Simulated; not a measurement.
# Response of BaGaGeH to small distortions

```xyz
4
Lattice="4.3758 0.0000 0.0000 -2.1879 3.7896 0.0000 0.0000 0.0000 5.2687" Properties=species:S:1:pos:R:3 pbc="T T T"
Ba    0.0000    2.5264    0.0000
Ga    0.0000    0.0000    2.9009
Ge    2.1879    1.2632    2.3514
H     0.0000    0.0000    4.6523
```

Atoms are numbered in the order listed.

The geometry is COD entry 4124024, unchecked; take it as a test cell.

No spin–orbit coupling, which matters for the heavy atoms here.

All numbers below come from DFT, PBEsol, all-electron LAPW, scalar-relativistic.

Sampling and basis: a Γ-centred 8×8×6 k mesh, Fermi–Dirac smearing of 0.02 eV, basis error target 1 meV/atom, no spin polarisation.

The unchanged cell is at -2.72 GPa.

x, y and z are the Cartesian axes of the cell as listed; fractional coordinates follow a strain, and an engineering shear is twice the off-diagonal strain component.

(1) With this change (equal xy, yz and zx engineering shear strains of -2 %), what becomes of the energy and stress and forces?

(2) With this change (equal xy, yz and zx engineering shear strains of -1 %), what becomes of the energy and stress and forces?

(3) With this change (equal xy, yz and zx engineering shear strains of +1 %), what becomes of the energy and stress and forces?

With equal xy, yz and zx engineering shear strains of +2 %: energy change +2 meV/atom; stress change (xx, yy, zz, yz, xz, xy) 0.33, -0.26, 0.06, -0.69, -0.40, -0.57 GPa, compression positive; change of the force on Ge3 (0.004, 0.040, -0.004) eV/Å.

Results:

(1) Energy change +2 meV/atom; stress change (xx, yy, zz, yz, xz, xy) -0.29, 0.36, 0.07, 0.71, 0.38, 0.57 GPa, compression positive; change of the force on Ge3 (-0.009, -0.039, -0.004) eV/Å.

(2) Energy change under 1 meV/atom; stress change (xx, yy, zz, yz, xz, xy) -0.15, 0.17, 0.02, 0.35, 0.19, 0.28 GPa, compression positive; change of the force on Ge3 (-0.003, -0.019, -0.002) eV/Å.

(3) Energy change under 1 meV/atom; stress change (xx, yy, zz, yz, xz, xy) 0.16, -0.14, 0.02, -0.35, -0.20, -0.29 GPa, compression positive; change of the force on Ge3 (0.002, 0.020, -0.001) eV/Å.

Cost: 5 timed runs behind this (inputs of 4 atoms) needed 2.9 to 4.9 min of wall time each (median 4.3 min), on one thread of Arm Neoverse V2 or Intel Xeon 6975P-C (Granite Rapids). Launch command: `dft run input.yaml --threads 1 --pin off --max-ram 4096MiB --backend cpu --events-out ev --progress --plain --runs-dir out`. The hosts were shared with other jobs. The program was a development build.
